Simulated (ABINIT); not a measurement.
Runs of ABINIT 10.8.3 (patched build) on ZrS. Symmetry: Fm-3m, No. 225, cubic system. Conventional cell: a = 5.250 Å, b = 5.250 Å, c = 5.250 Å, α = 90.00°, β = 90.00°, γ = 90.00°. Zr (site symmetry m-3m) has 6 S at 2.62 Å as nearest neighbours. S (site symmetry m-3m) is surrounded by 6 Zr at 2.62 Å. 

```csv
task,level,potentials or basis,spin,k mesh,cutoff (eV),fine-grid cutoff,dispersion computed by,mesh quality,gap on the mesh (eV),pressure (GPa),V0 of scaled cells (Å³/atom),B0 (GPa)
equation of state,PBE,JTH PAW PBE v2.0,off,9 × 9 × 9,435,870.764 eV,-,not flagged,-,-,(a),133
equation of state,PBE+D4,JTH PAW PBE v2.0,off,9 × 9 × 9,544,1088.46 eV,dftd4 4.3.1,not flagged,-,-,17.45,141
equation of state,BP86+D3,JTH PAW PBE v2.0,off,9 × 9 × 9,544,1088.46 eV,-,not flagged,-,-,(b),143
band structure,LDA,JTH PAW LDA v2.0,off,9 × 9 × 9,544,1088.46 eV,-,not flagged,none,(c),-,-
single point,LDA,JTH PAW LDA v2.0,off,5 × 5 × 5,544,1088.46 eV,-,coarse,none,(d),-,-
single point,r2SCAN,JTH PAW PBE v2.0,off,5 × 5 × 5,653,1251.72 eV,-,coarse,none,-2.6,-,-
band structure,PBE,JTH PAW PBE v2.0,off,9 × 9 × 9,544,1088.46 eV,-,not flagged,none,-1.9,-,-
band structure,SCAN,JTH PAW PBE v2.0,off,9 × 9 × 9,653,1251.72 eV,-,not flagged,none,-2.9,-,-
band structure,revPBE,JTH PAW PBE v2.0,"SOC, no magnetisation",9 × 9 × 9,544,1088.46 eV,-,not flagged,none,-0.2,-,-
```

Alike in all rows: cell as given; smearing fermi-dirac 0.05 eV.

Estimate the missing entries.

(a) 17.87; (b) 17.30; (c) -9.3; (d) -9.8.

Caveats: some runs use coarse meshes; the PAW data sets were made with another functional, which shifts forces and pressure a little (some runs); pressures at fixed basis lie under the slope of the energies (some runs).

A k mesh can miss the band edges, and rows without SOC leave out spin-orbit coupling on Zr.

A gap of «none» marks a metal or a gap under the smearing width.

Timing: 9 timed runs behind this (inputs of 2 atoms) took 5.2 s to 3.5 min of wall time each (median 75 s), on one thread of Arm Neoverse V1. For example: LDA single point, 5.2 s; LDA band structure, 40 s; PBE band structure, 60 s; BP86+D3 equation of state, 1.9 min; PBE+D4 equation of state, 2 min; revPBE band structure with spin-orbit coupling, 3.5 min. Launch command of the longest: `abinit run.abi > log 2>&1`. Each time covers all that its run computed. The hosts were shared, so the times are rough.
